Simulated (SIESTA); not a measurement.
**Sr2SnO4 under changes of volume**

One of the cells (14.586 Å³/atom); the others are scaled copies at fixed shape and fractional positions:

```
CELL_PARAMETERS angstrom
-2.01850 2.01850 6.26500
2.01850 -2.01850 6.26500
2.01850 2.01850 -6.26500
ATOMIC_POSITIONS crystal
Sn 0.00000 0.00000 0.00000
Sr 0.64700 0.64700 0.00000
Sr 0.35300 0.35300 0.00000
O 0.50000 0.00000 0.50000
O 0.00000 0.50000 0.50000
O 0.84700 0.84700 0.00000
O 0.15300 0.15300 0.00000
```

| Item | Value |
| --- | --- |
| Program | SIESTA 5.4.2 |
| Functional | LDA |
| Potentials or basis | PseudoDojo 0.4 standard (LDA files) |
| Basis | DZP (energy shift 0.003 Ry; two zetas on semicore shells; d shell added on Sr) |
| Grid cutoff | 800 Ry |
| Energy shift | 0.003 Ry |
| k mesh | 7 × 7 × 7 |
| Occupations | fermi-dirac, width 0.05 eV |
| Spin | no spin polarisation |

| volume (Å³/atom) | energy over the lowest point (meV/atom) | pressure (GPa) | gap on the mesh (eV) | largest force (eV/Å) |
| --- | --- | --- | --- | --- |
| 13.711 | 60.96 | 15.7 | 3.72 | 5.005 |
| 14.003 | 36.10 | 11.7 | 3.52 | 4.580 |
| 14.294 | 18.25 | 8.0 | 3.34 | 4.186 |
| 14.586 | 6.70 | 4.7 | 3.15 | 3.817 |
| 14.878 | 0.81 | 1.8 | 2.97 | 3.480 |
| 15.170 | 0.00 | -0.9 | 2.80 | 3.164 |
| 15.461 | ? | ? | ? | ? |

Question: What does the run at 15.461 Å³/atom give?

Answer: Energy over the lowest point 3.79 meV/atom; pressure -3.2 GPa; gap on the mesh 2.63 eV; largest force 2.874 eV/Å.

Worked out: A Birch-Murnaghan fit of order 3 (a polynomial in V^(-2/3)) to the other rows has its minimum at 15.07 Å³/atom with B0 = V·E''(V) = 135 GPa and B' = 4.4 at fixed shape and positions, which overstates the stiffness. It gives 3.78 meV/atom at 15.461 Å³/atom, against the run's 3.79, and -dE/dV = -3.2 GPa, against -3.2. A straight line through the other rows of the gap, of slope -9.1 eV per unit of ln V, extrapolates to 2.62 eV, against the run's 2.63.

Energies are extrapolated to zero smearing.

Caveats: spin-orbit coupling is left out, which moves the levels of the heavy elements; an odd mesh through Γ misses points on the zone boundary, where band edges often lie; the basis of atomic orbitals isn't converged, which shifts pressures, moduli and gaps; forces of over 1 eV/Å show positions far from the minimum, so gaps and moduli don't describe the material at rest.

Time and hardware: 7 timed runs behind this (LDA single point; inputs of 7 atoms) took 2.3 to 2.9 min of wall time each (median 2.5 min), on one thread of Arm Neoverse V2. Launch command of the longest: `siesta < Sr2SnO4.fdf > Sr2SnO4.out 2>&1`. The hosts were shared with other jobs.
